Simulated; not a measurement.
MgTe, 2 atoms in the cell. The structure is cubic, space group Fm-3m (No. 225). Conventional cell: a = 5.945 Å, b = 5.945 Å, c = 5.945 Å, α = 90.00°, β = 90.00°, γ = 90.00°. Around Te (site symmetry m-3m) lie 6 Mg at 2.97 Å. Mg (site symmetry m-3m) has 6 Te at 2.97 Å as nearest neighbours. The cell comes from a database or a generator and needn't be the stable form of this composition.

- Program: an electronic-structure code
- Task: relaxation of cell and atoms
- Functional: RPBE
- Dispersion: D3(BJ)
- Potentials or basis: built-in PAW
- Cutoff: 420 eV (not typed: the program's choice for these potentials)
- k mesh: 8 × 8 × 8
- Occupations: fermi-dirac, width 0.05 eV
- Spin: no spin polarisation

Potentials or basis: built-in PAW.

Launch:

```bash
$ dft run input.yaml --threads 2 --pin off --max-ram 5632MiB --backend cpu --events-out ev --progress --plain --runs-dir out
```

Hardware: 2 threads of Intel(R) Xeon(R) 6975P-C (Granite Rapids), on a shared host.

**Question.** Estimate the wall time of this run.

**Answer.** Run time: 3.4 s on 2 threads of Intel(R) Xeon(R) 6975P-C (Granite Rapids), on a shared host, peak memory 0.4 GiB. Counts: scf iterations 30, plane waves 821, k points 29, bands 17, ion steps 6.
